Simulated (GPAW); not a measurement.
ZrMo2 in GPAW: convergence with plane-wave cutoff (eV)

The system is ZrMo2.

```xyz
6
Lattice="0.0000 3.7900 3.7900 3.7900 0.0000 3.7900 3.7900 3.7900 0.0000" Properties=species:S:1:pos:R:3 pbc="T T T"
Mo    2.8425    0.9475    2.8425
Mo    2.8425    2.8425    0.9475
Mo    0.9475    2.8425    2.8425
Mo    0.9475    0.9475    0.9475
Zr    5.6850    5.6850    5.6850
Zr    3.7900    3.7900    3.7900
```

| Quantity | Value |
| --- | --- |
| Program | GPAW 26.7.0 |
| Task | convergence study |
| Functional | LDA |
| Potentials or basis | the program's PAW data sets (release 1.2.1) made for this functional |
| Cutoff | 200 eV |
| Basis | pw |
| k mesh | 5 × 5 × 5 |
| Occupations | fermi-dirac, width 0.05 eV |
| Spin | no spin polarisation |

These are the settings of the first run; the series varies plane-wave cutoff (eV), with any setting tied to it.

Hardware: 1 thread of Arm Neoverse V2 (shared host).

| plane-wave cutoff (eV) | energy less the tightest run, at zero smearing (meV/atom) | pressure (GPa) | SCF cycles | CPU time (s) | peak memory (GiB) |
| --- | --- | --- | --- | --- | --- |
| 200 | 756.59 | -17.12 | 11 | 16 | 0.15 |
| 250 | 405.94 | -16.25 | 10 | 15 | 0.16 |
| 300 | 197.40 | -13.49 | 10 | 25 | 0.18 |
| 350 | 95.28 | -11.23 | 10 | 27 | 0.19 |
| 400 | 43.07 | -9.71 | 11 | 31 | 0.2 |
| 500 | 10.16 | -8.58 | 10 | 44 | 0.23 |
| 600 | 2.51 | -8.30 | 10 | 50 | 0.27 |
| 800 | 0.09 | -8.18 | 11 | 95 | 0.34 |
| 1000 | 0.00 | -8.17 | 10 | 120 | 0.43 |

Against the tightest run, the energy stays within 1 meV/atom from 800 on; the pressure stays within 0.1 GPa from 800 on. The tightest run that finished is the yardstick and may itself not be fully converged.
